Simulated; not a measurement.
Here is a calculation.

input.yaml

```yaml
crystal:
  lattice:
    - [2.1144150349, 1.2207580896, 6.9005105933]
    - [-2.1144150349, 1.2207580896, 6.9005105933]
    - [0.0, -2.4415161791, 6.9005105933]
  atoms:
    - { symbol: In, position: [0.624858, 0.624858, 0.624858] }
    - { symbol: As, position: [0.495604, 0.495604, 0.495604] }
    - { symbol: As, position: [0.00475, 0.00475, 0.00475] }
    - { symbol: Ga, position: [0.124789, 0.124789, 0.124789] }
hamiltonian:
  xc: pbesol
  pseudopotentials: { kind: paw_fr }
magnetization:
  noncollinear: true
  spin_orbit: true
kpoints:
  mp_grid: { grid: [7, 7, 7] }
  band_path:
    path:
      - [[0.0, 0.0, 0.0], [0.5, 0.0, 0.0], [0.5, 0.1875310479, -0.1875310479]]
      - [[0.8124689521, 0.5, 0.1875310479], [0.5, 0.5, 0.5], [0.0, 0.0, 0.0], [0.3437655239, 0.0, -0.3437655239]]
      - [[0.6562344761, 0.3437655239, 0.0], [0.5, 0.5, 0.0], [0.6562344761, 0.6562344761, 0.1875310479], [0.5, 0.5, 0.5]]
      - [[0.5, 0.0, 0.0], [0.8124689521, 0.3437655239, 0.3437655239]]
    npoints: 14
scf:
  occupations: { method: fermi_dirac, width: 0.05 }
  n_extra_bands: 10
output:
  forces: true
  stress: true
  eigenvalues: true
  fatbands: false
```

Potentials or basis: built-in PAW.

The run is started by

```console
$ dft run input.yaml --threads 2 --pin off --max-ram 5632MiB --backend cpu --events-out ev --progress --plain --runs-dir out
```

(1) Predict the band gap on the k mesh.

(2) What does it give for the pressure?

## Answers

(1) none (metal or under the smearing width).

(2) -2.7 GPa.

Caveat: the PAW data sets come from PBE, with cores solved anew for the run's functional, which leaves a small shift of forces and pressure.

The PBEsol band structure with spin-orbit coupling behind this (4 atoms in its input) took 2.8 min of wall time on 2 threads of Intel Xeon at 2.5 GHz (Skylake/Cascade Lake), with a peak memory of 1.2 GiB. The host was shared, and the program was a development build.
